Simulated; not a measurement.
# WO3 (Pm-3m): a series of runs

Aim: see how the results for WO3 move with the level of theory and the settings. Levels: revPBE+D3(BJ), revPBE+D4, BLYP+D3(BJ), PBEsol+D4. Tasks: relaxation of cell and atoms.

Program: an electronic-structure code. These are calculated values, not measurements. Logs are shortened: lines on timing, memory, paths and dates and some standing lists are left out, and cuts for length are marked.

## (1) The structure

Symmetry: Pm-3m, No. 221, cubic system. Conventional cell: a = 3.806 Å, b = 3.806 Å, c = 3.806 Å, α = 90.00°, β = 90.00°, γ = 90.00°. W (site symmetry m-3m) is surrounded by 6 O at 1.90 Å. Around O (site symmetry 4/mmm) lie 2 W at 1.90 Å.

The cell comes from a database or a generator and needn't be the stable form of this composition.

## (2) Relaxation of cell and atoms, revPBE+D3(BJ)

Contents of input.yaml:

```yaml
crystal:
  lattice:
    - [3.80620475, 0.0, 0.0]
    - [0.0, 3.80620475, 0.0]
    - [0.0, 0.0, 3.80620475]
  atoms:
    - { symbol: W, position: [0.0, 0.0, 0.0] }
    - { symbol: O, position: [0.5, 0.0, 0.0] }
    - { symbol: O, position: [0.0, 0.5, 0.0] }
    - { symbol: O, position: [0.0, 0.0, 0.5] }
hamiltonian:
  xc: revpbe
  pseudopotentials: { kind: paw }
  dispersion: d3bj
kpoints:
  mp_grid: { grid: [7, 7, 7] }
scf:
  occupations: { method: fermi_dirac, width: 0.05 }
output:
  forces: true
  stress: true
  eigenvalues: true
relax:
  f_tol: 0.01
  max_steps: 40
  cell: { stress_tol: 0.05 }
```

Potentials or basis: built-in PAW.

On the command line:

```bash
$ dft run input.yaml --threads 2 --pin off --max-ram 5632MiB --backend cpu --events-out ev --progress --plain --runs-dir out
```

Standard output:

```text
Warning: RAYON_NUM_THREADS=2 ignored (pool sized by the plan → 2); use --threads N
Engine: dft, x86_64-unknown-linux-gnu
Pseudopotentials: kind: paw
Pseudopotential: W, paw, valence charge 14, recommended cutoff 420 eV (normal), W.paw
Pseudopotential: O, paw, valence charge 6, recommended cutoff 420 eV (normal), O.paw
Functional definition: revPBE
  parameter kappa = 1.245
  parameter beta = 0.06672455060314922
  exchange = pbe_x(kappa = kappa, mu = beta*pi^2/3)
  correlation = pbe_c(beta = beta)
Crystal: 4 atoms, lattice volume = 55.141 Å³
Basis set: ecut = 420 eV, 1045 PW (Γ), exchange–correlation on 54×54×54 points (8 copies of the dense FFT grid, shifted against one another)
Bands: 20, of which v1, the nominal top of the filled ones, is band 16 counted from 1 (15 counted from 0)
Symmetry: 48 space group operations
Space group: Pm-3m (ITA 221), of the structure as read, at distance tolerance 3.8e-5 Å
k-points: 20 of 343
Non-local potential: W, projectors of the file, l = 0: 3, l = 1: 2, l = 2: 2, l = 3: 1
Non-local potential: O, projectors of the file, l = 0: 2, l = 1: 2, l = 2: 1
PAW form: soft (Blöchl's): semilocal exchange-correlation on the pseudo side does not see the compensation charge
PAW frozen core: W, regenerated for the run's functional, and the local potential with it (the file was generated under x = pbe(κ = 0.804, μ = 0.2195149727645171), c = pbe(β = 0.06672455060314922))
PAW frozen core: O, regenerated for the run's functional, and the local potential with it (the file was generated under x = pbe(κ = 0.804, μ = 0.2195149727645171), c = pbe(β = 0.06672455060314922))
PAW one-centre angular grid: W, 590 points (default); XC on 64 Gauss nodes
PAW one-centre angular grid: O, 110 points (default); XC on 64 Gauss nodes
Initial density: superposition of atomic densities (neutral atoms: chi_scale 0, normalization atom), corrected by the library's trained network
Initial wavefunctions: pseudopotential atomic-orbital guess
Functional: x = revpbe(κ = 1.245, μ = 0.2195149727645171), c = pbe(β = 0.06672455060314922)
SCF iter   1: F=—  HF=-12102.316084 eV  |F-HF|=—  |Δ(HF+E_count)|=         —  Δρ=4.64e-3  dr2=5.00e-3  ethr=1.77e-3  ⟨swp⟩=6.0  Hψ=1999  notcnv=0
preconditioner: auto → Resta (q_TF=auto, 2.492 Å⁻¹)  ε∞=5.7  [insulator: Δε(μ)=0.769 eV  Ē_g=11.355 eV  σ=0.050 eV  W_gap=1.00  n_scr=18 (ndim 8)  ℏωp=24.5 eV  f_vac=0.201  D(μ)=0.00/eV (n_scr^D=0)  ε∞_Penn≈5.7]
SCF iter   2: F=—  HF=-12102.315613 eV  |F-HF|=—  |Δ(HF+E_count)|=   4.71e-4  Δρ=2.44e-3  dr2=1.15e-3  ethr=1.56e-5  ⟨swp⟩=2.0  Hψ=717  notcnv=0
SCF iter   3: F=—  HF=-12102.315556 eV  |F-HF|=—  |Δ(HF+E_count)|=   5.72e-5  Δρ=1.14e-3  dr2=4.47e-4  ethr=3.58e-6  ⟨swp⟩=2.0  Hψ=552  notcnv=0
SCF iter   4: F=—  HF=-12102.315595 eV  |F-HF|=—  |Δ(HF+E_count)|=   3.94e-5  Δρ=1.73e-4  dr2=2.66e-5  ethr=1.40e-6  ⟨swp⟩=2.5  Hψ=624  notcnv=0
SCF iter   5: F=—  HF=-12102.314462 eV  |F-HF|=—  |Δ(HF+E_count)|=   1.13e-3  Δρ=5.83e-5  dr2=1.68e-6  ethr=8.32e-8  ⟨swp⟩=2.0  Hψ=640  notcnv=0
SCF iter   6: F=—  HF=-12102.314462 eV  |F-HF|=—  |Δ(HF+E_count)|=   2.40e-7  Δρ=1.51e-5  dr2=1.41e-7  ethr=5.24e-9  ⟨swp⟩=2.4  Hψ=614  notcnv=0
[... 60 lines left out ...]
SCF 6 converged in 10 iterations: F = -12102.319011 eV  dr2 = 1.38e-13
relax step   6: F+E_penalty+E_count = -12102.31901054 eV  Δ(F+E_penalty+E_count) = -7.403e-10 eV  max|allowed force component| = 5.727e-30 eV/Å  Δτ_max = 0.0000 Å  P = +0.001 GPa  Ω = 55.736 Å³  stress off target by 1.44e-3 GPa  SCF on the basis re-selected at this cell (its energy is not comparable with the rows above)  (10 SCF iters)
basis re-selected at this cell: Δ(F+E_penalty+E_count) = -7.403e-10 eV, ΔP = +0.001 GPa vs the last step (what re-selecting the basis moved, of the pressure what is left beyond the Pulay correction that the steps carried, after the strain that the cell walked since its last selection, with what the two solves' SCF thresholds leave and, on support functions, any second-order correction that the steps lacked; it is no measure of the basis error at this ecutwfc). This SCF's stress stands 1.44e-3 GPa from its target on what of the cell is left free (relax.cell.stress_tol is 5.00e-2 GPa) and its largest allowed force component is 5.73e-30 eV/Å (relax.f_tol is 1.00e-2 eV/Å): within both
SCF converged after 10 iterations
Free energy (F): -12102.319011 eV
Harris-Foulkes:  -12102.319011 eV  (|F-HF|=0.00e0)
Internal energy: -12102.318914 eV  (E = F + TS)
E sigma→0 (E₀):  -12102.318962 eV
Entropy (-TS):   -0.000097 eV (-0.024 meV/atom)
Fermi energy:    6.374907 eV
--- Per-component energies (eV) ---
  E_band       = -351.048645
  E_kinetic    = 970.725088
  E_local      = -2730.453250  (includes V_loc(G=0)·N_el)
  E_nonlocal   = 138.233828
  E_hartree    = 1008.092512
  E_xc         = -486.531639
  E_vxc        = -517.380534  (∫ρ·V_xc dr)
  E_paw        = -9047.141740  (= ΣΔE_a)
  E_vpaw       = -228.366148  (= ΣTr[D̂ρ^β])
  E_aug_tail   = 0.007340  (compensation charges beyond the density's cutoff)
  E_ewald      = -1954.052493
  E_disp       = -1.139637  (pairwise vdW)
  E_core_change = -0.058924  (= ΣΔE_core)
  E_smearing   = -0.000097  (= −TS)
  E_closure    = -0.000000  (closes the sum)
  Σ components = -12102.319011   (vs F -12102.319011, Δ=0.00e0)
--- Forces (eV/Å), atoms counted from 1 ---
  atom   1  W      0.00000000     0.00000000     0.00000000
  atom   2  O     -0.00000000    -0.00000000     0.00000000
  atom   3  O      0.00000000    -0.00000000    -0.00000000
  atom   4  O      0.00000000    -0.00000000     0.00000000
  max |Σ_I F_I| component: 4.44e-30 eV/Å
--- Stress (GPa, compression-positive) ---
        0.001436      -0.000000       0.000000
        0.000000       0.001436      -0.000000
        0.000000      -0.000000       0.001436
  P = ⅓ Tr σ = 0.0014 GPa (0.014 kbar)
--- Band table (eV; the first three rows and the last of 20) ---
  k-point 0: bands = ["-68.8018", "-32.9891", "-32.9891", "-32.9891", "-12.3949", "-11.6247", "-11.6247", "2.9853", "2.9853", "2.9853", "4.8995", "4.8995", "4.8995", "5.0247", "5.0247", "5.0247", "6.7024", "6.7024", "6.7024", "11.5399"]
  k-point 1: bands = ["-68.8018", "-33.0026", "-32.9886", "-32.9886", "-12.3041", "-11.6209", "-11.4801", "2.3107", "2.9542", "2.9542", "4.3123", "4.3123", "4.4655", "4.8446", "4.9860", "4.9860", "6.7120", "7.5982", "7.5982", "11.5422"]
  k-point 2: bands = ["-68.8017", "-33.0324", "-32.9871", "-32.9871", "-12.1774", "-11.6125", "-11.0191", "0.6262", "2.8158", "2.8158", "3.6459", "3.6459", "3.9396", "4.7277", "4.9918", "4.9918", "6.7339", "8.9881", "8.9881", "11.5476"]
  k-point 19: bands = ["-68.8012", "-33.0491", "-33.0490", "-33.0490", "-10.4988", "-10.4489", "-10.4489", "-0.8163", "-0.8163", "-0.2529", "0.8717", "0.8925", "0.8925", "5.9425", "5.9425", "5.9789", "11.2510", "11.3006", "11.3006", "15.7845"]
--- Relaxed structure (4 steps of the walk, 4 accepted, 2 SCFs on fresh bases) ---
  F+E_penalty+E_count = -12102.31901054 eV   max|allowed force component| = 5.727e-30 eV/Å   (the final SCF, on the basis selected at the relaxed cell)
  cell:  # Å, volume = 55.7356 Å³
    - [3.8198306412154626, 9.729958573206349e-35, -9.529340870666011e-35]
    - [9.729958573206349e-35, 3.8198306412154626, 0.0]
    - [-9.529340870666011e-35, 0.0, 3.8198306412154626]
  atoms:
    - { symbol: W, position: [-1.054161379736517e-36, -2.7671736217988165e-36, -8.565061210330972e-37] }
    - { symbol: O, position: [0.5, 9.882762934998343e-36, -6.58850862332603e-38] }
    - { symbol: O, position: [3.1624841392001426e-36, 0.5, -2.1742078456994925e-36] }
    - { symbol: O, position: [-1.054161379731665e-36, -4.3484156913984905e-36, 0.5] }
```

Wall time 11 s (2 threads of Intel Xeon at 2.50GHz (Skylake/Cascade Lake), shared host); peak memory 0.35 GiB.

Results:

```yaml
Free_energy: -12102.3190 eV
Relaxed_volume: 13.93 Å³/atom
Relaxed_cell: a = 3.820 Å, b = 3.820 Å, c = 3.820 Å, α = 90.00°, β = 90.00°, γ = 90.00°
Space_group_after_relaxing_to_0.05_Å: Pm-3m (No. 221)
Energy_gained_by_relaxing: 1.1 meV/atom
Ionic_steps: 6
Pressure_after_relaxing: 0.0 GPa
Band_gap_on_the_k_mesh: 0.72 eV, indirect (least direct gap 1.68 eV)
```

The path:
```csv
step,energy change (eV),largest force (eV/Å),volume (Å³)
1,0.0000,0.0000,55.14
2,-0.0023,0.0000,55.76
3,-0.0025,0.0000,55.72
4,-0.0046,0.0000,55.72
5,-0.0045,0.0000,55.74
6,-0.0045,0.0000,55.74
```

Final structure:
```
CELL_PARAMETERS angstrom
3.81983 0.00000 0.00000
0.00000 3.81983 0.00000
0.00000 0.00000 3.81983
ATOMIC_POSITIONS crystal
W 0.00000 0.00000 0.00000
O 0.50000 0.00000 0.00000
O 0.00000 0.50000 0.00000
O 0.00000 0.00000 0.50000
```

Caveat: odd divisions of the mesh miss points on the zone boundary, where band edges often lie, so the gap on the mesh can be too wide; the plane-wave basis is chosen anew once the cell has moved, so the energies of steps on either side of that aren't comparable; the pressure holds a Pulay correction of +0.6 GPa for the finite cutoff; spin-orbit coupling is left out, which moves the levels of the heavy elements; the PAW data sets come from PBE, with cores solved anew for the run's functional, which leaves a small shift of forces and pressure.

## (3) Relaxation of cell and atoms, revPBE+D4

Edit input.yaml of step 2 so:

```diff
@@ -13,3 +13,3 @@
   pseudopotentials: { kind: paw }
-  dispersion: d3bj
+  dispersion: d4
 kpoints:
```

Potentials or basis: built-in PAW.

On the command line:

```bash
$ dft run input.yaml --threads 2 --pin off --max-ram 5632MiB --backend cpu --events-out ev --progress --plain --runs-dir out
```

Wall time 7.8 s (2 threads of Intel Xeon at 2.50GHz (Skylake/Cascade Lake), shared host); peak memory 0.35 GiB.

It converged, with:

- Free energy: -12102.6235 eV
- Relaxed volume: 13.86 Å³/atom
- Relaxed cell: a = 3.813 Å, b = 3.813 Å, c = 3.813 Å, α = 90.00°, β = 90.00°, γ = 90.00°
- Space group after relaxing (to 0.05 Å): Pm-3m (No. 221)
- Energy gained by relaxing: 0.3 meV/atom
- Ionic steps: 4
- Pressure after relaxing: 0.0 GPa
- Band gap on the k mesh: 0.73 eV, indirect (least direct gap 1.69 eV)

Step by step:
| step | energy change (eV) | largest force (eV/Å) | volume (Å³) |
| --- | --- | --- | --- |
| 1 | 0.0000 | 0.0000 | 55.14 |
| 2 | 0.0000 | 0.0000 | 55.45 |
| 3 | -0.0001 | 0.0000 | 55.43 |
| 4 | -0.0013 | 0.0000 | 55.43 |

Final structure:
```
W O
1.0
     3.81281    0.00000    0.00000
     0.00000    3.81281    0.00000
     0.00000    0.00000    3.81281
W O
1 3
Cartesian
  0.0000 0.0000 0.0000
  1.9064 0.0000 0.0000
  0.0000 1.9064 0.0000
  0.0000 0.0000 1.9064
```

Levels at points of the mesh, in eV from the valence-band top:
```
           k point  band 12  band 13  band 14  band 15  band 16  band 17  band 18  band 19  band 20
(0.00, 0.00, 0.00)    -1.09    -1.09    -0.96    -0.96    -0.96     0.73     0.73     0.73     5.62
```

Caveat: odd divisions of the mesh miss points on the zone boundary, where band edges often lie, so the gap on the mesh can be too wide; the plane-wave basis is chosen anew once the cell has moved, so the energies of steps on either side of that aren't comparable; the pressure holds a Pulay correction of +0.6 GPa for the finite cutoff; spin-orbit coupling is left out, which moves the levels of the heavy elements; the PAW data sets come from PBE, with cores solved anew for the run's functional, which leaves a small shift of forces and pressure.

## (4) Relaxation of cell and atoms, BLYP+D3(BJ)

Edit input.yaml of step 3 so:

```diff
@@ -11,5 +11,5 @@
 hamiltonian:
-  xc: revpbe
+  xc: blyp
   pseudopotentials: { kind: paw }
-  dispersion: d4
+  dispersion: d3bj
 kpoints:
```

On the command line:

```bash
$ dft run input.yaml --threads 2 --pin off --max-ram 5632MiB --backend cpu --events-out ev --progress --plain --runs-dir out
```

It took 10 s on 2 threads of Intel Xeon at 2.50GHz (Skylake/Cascade Lake), shared host; peak memory 0.35 GiB.

It converged, with:

| Quantity | Value |
| --- | --- |
| Free energy | -12120.0630 eV |
| Relaxed volume | 14.04 Å³/atom |
| Relaxed cell | a = 3.830 Å, b = 3.830 Å, c = 3.830 Å, α = 90.00°, β = 90.00°, γ = 90.00° |
| Space group after relaxing (to 0.05 Å) | Pm-3m (No. 221) |
| Energy gained by relaxing | 3.5 meV/atom |
| Ionic steps | 6 |
| Pressure after relaxing | 0.0 GPa |
| Band gap on the k mesh | 0.72 eV, indirect (least direct gap 1.69 eV) |

The path:
| step | energy change (eV) | largest force (eV/Å) | volume (Å³) |
| --- | --- | --- | --- |
| 1 | 0.0000 | 0.0000 | 55.14 |
| 2 | -0.0082 | 0.0000 | 56.19 |
| 3 | -0.0086 | 0.0000 | 56.13 |
| 4 | -0.0136 | 0.0000 | 56.13 |
| 5 | -0.0134 | 0.0000 | 56.16 |
| 6 | -0.0139 | 0.0000 | 56.16 |

Final structure:
```
W O
1.0
     3.82951    0.00000    0.00000
     0.00000    3.82951    0.00000
     0.00000    0.00000    3.82951
W O
1 3
Direct
  0.00000 0.00000 0.00000
  0.50000 0.00000 0.00000
  0.00000 0.50000 0.00000
  0.00000 0.00000 0.50000
```

Levels at points of the mesh, in eV from the valence-band top:
```
           k point  band 12  band 13  band 14  band 15  band 16  band 17  band 18  band 19  band 20
(0.00, 0.00, 0.00)    -1.06    -1.06    -0.97    -0.97    -0.97     0.72     0.72     0.72     5.50
```

Caveat: odd divisions of the mesh miss points on the zone boundary, where band edges often lie, so the gap on the mesh can be too wide; the plane-wave basis is chosen anew once the cell has moved, so the energies of steps on either side of that aren't comparable; the pressure holds a Pulay correction of +0.8 GPa for the finite cutoff; spin-orbit coupling is left out, which moves the levels of the heavy elements; the PAW data sets come from PBE, with cores solved anew for the run's functional, which leaves a small shift of forces and pressure.

## (5) Relaxation of cell and atoms, PBEsol+D4

Edit input.yaml of step 4 so:

```diff
@@ -11,5 +11,5 @@
 hamiltonian:
-  xc: blyp
+  xc: pbesol
   pseudopotentials: { kind: paw }
-  dispersion: d3bj
+  dispersion: d4
 kpoints:
@@ -22,2 +22,6 @@
   eigenvalues: true
+  write_density: true
+  write_potential: true
+  elf: true
+  volumetric_format: npy
 relax:
```

On the command line:

```bash
$ dft run input.yaml --threads 2 --pin off --max-ram 5632MiB --backend cpu --events-out ev --progress --plain --runs-dir out
```

It took 12 s on 2 threads of Intel Xeon at 2.50GHz (Skylake/Cascade Lake), shared host; peak memory 0.36 GiB.

It converged, with:

```
Free energy                            : -11940.5732 eV
Relaxed volume                         : 13.64 Å³/atom
Relaxed cell                           : a = 3.793 Å, b = 3.793 Å, c = 3.793 Å, α = 90.00°, β = 90.00°, γ = 90.00°
Space group after relaxing (to 0.05 Å) : Pm-3m (No. 221)
Energy gained by relaxing              : 1.1 meV/atom
Ionic steps                            : 6
Pressure after relaxing                : 0.0 GPa
Band gap on the k mesh                 : 0.65 eV, indirect (least direct gap 1.63 eV)
```

Step by step:
| step | energy change (eV) | largest force (eV/Å) | volume (Å³) |
| --- | --- | --- | --- |
| 1 | 0.0000 | 0.0000 | 55.14 |
| 2 | -0.0073 | 0.0000 | 54.52 |
| 3 | -0.0071 | 0.0000 | 54.58 |
| 4 | -0.0045 | 0.0000 | 54.58 |
| 5 | -0.0045 | 0.0000 | 54.56 |
| 6 | -0.0045 | 0.0000 | 54.56 |

Final structure:
```
CELL_PARAMETERS angstrom
3.79274 0.00000 0.00000
0.00000 3.79274 0.00000
0.00000 0.00000 3.79274
ATOMIC_POSITIONS crystal
W 0.00000 0.00000 0.00000
O 0.50000 0.00000 0.00000
O 0.00000 0.50000 0.00000
O 0.00000 0.00000 0.50000
```

Levels at points of the mesh, in eV from the valence-band top:
```
           k point  band 14  band 15  band 16  band 17  band 18  band 19
(0.00, 0.00, 0.00)    -0.97    -0.97    -0.97     0.65     0.65     0.65
```

Caveat: odd divisions of the mesh miss points on the zone boundary, where band edges often lie, so the gap on the mesh can be too wide; the plane-wave basis is chosen anew once the cell has moved, so the energies of steps on either side of that aren't comparable; the pressure holds a Pulay correction of +0.7 GPa for the finite cutoff; spin-orbit coupling is left out, which moves the levels of the heavy elements; the PAW data sets come from PBE, with cores solved anew for the run's functional, which leaves a small shift of forces and pressure. PBEsol gaps usually lie below the measured ones, often by a third to a half.

## (6) Summary

| level | gap on the mesh (eV) | pressure (GPa) | relaxed volume (Å³/atom) |
| --- | --- | --- | --- |
| revPBE+D3(BJ) | 0.72 | 0.0 | 13.93 |
| revPBE+D4 | 0.73 | 0.0 | 13.86 |
| BLYP+D3(BJ) | 0.72 | 0.0 | 14.04 |
| PBEsol+D4 | 0.65 | 0.0 | 13.64 |

Alike in all rows: task relaxation of cell and atoms; potentials or basis built-in PAW; no spin polarisation; cell relaxed; k mesh 7 × 7 × 7; cutoff (eV) 420; smearing fermi-dirac 0.05 eV.

Caveats: odd divisions of the mesh miss points on the zone boundary, where band edges often lie, so the gap on the mesh can be too wide; the plane-wave basis is chosen anew once the cell has moved, so the energies of steps on either side of that aren't comparable; spin-orbit coupling is left out, which moves the levels of the heavy elements; the PAW data sets come from PBE, with cores solved anew for the run's functional, which leaves a small shift of forces and pressure.

Absolute energies hang on the potentials; compare differences alone.
